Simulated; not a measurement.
**NaCuO2: relaxation**

The command:

```bash
dft run input.yaml --threads 2 --pin off --max-ram 4096MiB --backend cpu --events-out ev --progress --plain --runs-dir out
```

input.yaml:

```yaml
crystal:
  lattice:
    - [-1.3882597, 5.29917705, 0.0]
    - [6.93984393, -5.29917705, 0.0]
    - [-1.38939103, -0.03390951, 3.20897932]
  atoms:
    - { symbol: O, position: [0.0175, 0.7875, 0.92] }
    - { symbol: O, position: [0.5175, 0.2875, 0.92] }
    - { symbol: O, position: [0.4825, 0.7125, 0.08] }
    - { symbol: O, position: [0.9825, 0.2125, 0.08] }
    - { symbol: Na, position: [0.0, 0.5, 0.5] }
    - { symbol: Na, position: [0.5, 0.0, 0.5] }
    - { symbol: Cu, position: [0.0, 0.0, 0.0] }
    - { symbol: Cu, position: [0.5, 0.5, 0.0] }
kpoints:
  mp_grid: { grid: [6, 4, 6], shift: [0.5, 0.0, 0.5] }
magnetization:
  spin_polarized: true
scf:
  occupations: { method: gaussian, width: 0.0111 }
  lower_state_search: "off"
hamiltonian:
  pseudopotentials: { kind: paw }
  xc: pbe
basis:
  ecutwfc: 420
  fft_grid_basis: typed
relax:
  max_steps: 80
  cell: { p_target: 0.0 }
  f_tol: 0.03
output:
  forces: true
  stress: true
  eigenvalues: true
  bader: true
  populations: true
  elf: true
  write_potential: true
  volumetric_format: npy
  dos:
    e_range: [-12, 8]
    de: 0.05
    projected: { site_lists: { Cu: [Cu], Na: [Na], O: [O] } }
checkpoint:
  read: saved_state
```

Origin of the cell: a database entry, scaled a little.

The saved state is a converged single point of the same cell.

Steps («new basis» is an SCF on plane waves selected anew at the same cell):

```
step  ΔF (meV/atom)  max force component (eV/Å)  P (GPa)  volume (Å³)  SCF iterations   step was
   1            0.0                       0.419    -0.46        94.40               8   accepted
   2           -3.8                       0.246    -0.58        95.83               6   accepted
   3           -5.4                       0.023     0.01        96.65               6   accepted
   4           -5.5                       0.006    -0.02        96.73               6   accepted
   5           -5.5                       0.001     0.00        96.69               6   accepted
   6           -7.4                       0.002     0.24        96.69              10  new basis
   7           -7.3                       0.001     0.07        97.32               6   accepted
   8           -7.2                       0.000     0.00        97.51               6   accepted
   9           -7.7                       0.001     0.02        97.51               8  new basis
  10           -7.6                       0.000     0.00        97.62               6   accepted
  11           -7.7                       0.000     0.00        97.62               6  new basis
```

Before:

Space group C2/m (No. 12); the run's cell has a = 5.478 Å, b = 8.732 Å, c = 3.497 Å, α = 108.05°, β = 84.76°, γ = 142.05°. Shortest distances: Cu–O 1.87 Å, Na–O 2.34 Å, O–O 2.50 Å, Na–Na 2.78 Å, Cu–Cu 2.78 Å, Cu–Na 3.11 Å.

After:

Space group C2/m (No. 12); the run's cell has a = 5.470 Å, b = 8.718 Å, c = 3.609 Å, α = 109.32°, β = 82.06°, γ = 142.05°. Shortest distances: Cu–O 1.85 Å, Na–O 2.41 Å, O–O 2.46 Å, Na–Na 2.77 Å, Cu–Cu 2.77 Å, Cu–Na 3.06 Å.

```
CELL_PARAMETERS angstrom
-1.38611 5.28925 0.15062
6.92888 -5.28931 -0.14963
-1.38661 0.05753 3.33119
ATOMIC_POSITIONS crystal
O 0.01950 0.78977 0.92930
O 0.51950 0.28977 0.92930
O 0.48050 0.71023 0.07070
O 0.98050 0.21023 0.07070
Na 0.00000 0.50000 0.50000
Na 0.50000 0.00000 0.50000
Cu 0.00000 0.00000 0.00000
Cu 0.50000 0.50000 0.00000
```

| Quantity | Value |
| --- | --- |
| Free energy lowered by | 7.7 meV/atom |
| Volume change | 3.41 % |
| Final pressure | 0.00 GPa |
| Relaxation steps listed | 11 |
| Formation energy (elements under the same functional, gases as molecules, uncorrected) | -0.985 eV/atom |
| Gap on the mesh | 0.66 eV |

Caveats: spin is on but no moment was typed; the relaxation held the start's symmetry, so the end may be a saddle point.

It ran for 2.8 min on 2 threads of Arm Neoverse V1, on a shared host, peak memory 0.7 GiB, from a saved density.
